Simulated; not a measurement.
Input, command and steps of a relaxation.

```yaml
crystal:
  lattice:
    - [2.4170573127, -5.7946694066, 0.0]
    - [2.4170573127, 5.7946694066, 0.0]
    - [0.0, 0.0, 4.1037990633]
  atoms:
    - { symbol: Ba, position: [0.8579343091, 0.1420656909, 0.75] }
    - { symbol: Ba, position: [0.1420656909, 0.8579343091, 0.25] }
    - { symbol: Ge, position: [0.5646852434, 0.4353147566, 0.75] }
    - { symbol: Ge, position: [0.4353147566, 0.5646852434, 0.25] }
basis:
  ecutwfc: 420
kpoints:
  mp_grid: { grid: [10, 10, 10] }
hamiltonian:
  xc: pbesol
scf:
  occupations: { method: gaussian, width: 0.1 }
output:
  forces: true
  stress: true
  eigenvalues: true
relax:
  adjacent_minimum: "off"
  f_tol: 0.01
  max_steps: 30
  cell: { stress_tol: 0.1, fix: [volume] }
```

```bash
dft run input.yaml --threads 1 --pin off --max-ram 2560MiB --backend cpu --events-out ev --progress --plain --runs-dir out
```

These are results of DFT PBEsol, scalar-relativistic, plane waves, PAW, not measurements.

The volume is held at 0.91 times that of the relaxed cell.

Of 4 frames 3 are shown, positions in Å and forces in eV/Å; the SCF threshold varies from step to step. Steps run on the plane waves of an earlier cell, with a Pulay correction in the pressure. The basis is chosen afresh for the last frame, the zero of the energies, and at times for earlier ones too; energy and pressure can step there, also at an unchanged geometry. Where two frames share a geometry here, they differ by under 2 meV/atom and 0.3 GPa.

```xyz
4
Lattice="2.4171 -5.7947 0.0000 2.4171 5.7947 0.0000 0.0000 0.0000 4.1038" Properties=species:S:1:pos:R:3:forces:R:3 pbc="T T T" step=1 free_energy_over_end_meV_per_atom=0.41 pressure_GPa=3.90
Ba    2.4171   -4.1482    3.0778    0.0000    0.0824    0.0000
Ba    2.4171    4.1482    1.0259    0.0000   -0.0824    0.0000
Ge    2.4171   -0.7497    3.0778    0.0000   -0.0446    0.0000
Ge    2.4171    0.7497    1.0259    0.0000    0.0446    0.0000
4
Lattice="2.4166 -5.7998 0.0000 2.4166 5.7998 0.0000 0.0000 0.0000 4.1009" Properties=species:S:1:pos:R:3:forces:R:3 pbc="T T T" step=2 free_energy_over_end_meV_per_atom=0.03 pressure_GPa=3.72
Ba    2.4166   -4.1315    3.0757    0.0000   -0.0149    0.0000
Ba    2.4166    4.1315    1.0252    0.0000    0.0149    0.0000
Ge    2.4166   -0.7528    3.0757    0.0000    0.0146    0.0000
Ge    2.4166    0.7528    1.0252    0.0000   -0.0146    0.0000
4
Lattice="2.4147 -5.8050 0.0000 2.4147 5.8050 0.0000 0.0000 0.0000 4.1005" Properties=species:S:1:pos:R:3:forces:R:3 pbc="T T T" step=4 free_energy_over_end_meV_per_atom=0.00 pressure_GPa=3.74
Ba    2.4147   -4.1371    3.0754    0.0000   -0.0006    0.0000
Ba    2.4147    4.1371    1.0251    0.0000    0.0006    0.0000
Ge    2.4147   -0.7522    3.0754    0.0000    0.0030    0.0000
Ge    2.4147    0.7522    1.0251    0.0000   -0.0030    0.0000
```

The run took 2.2 min on 1 thread of Arm Neoverse V2 (shared host), peak memory 0.74 GiB.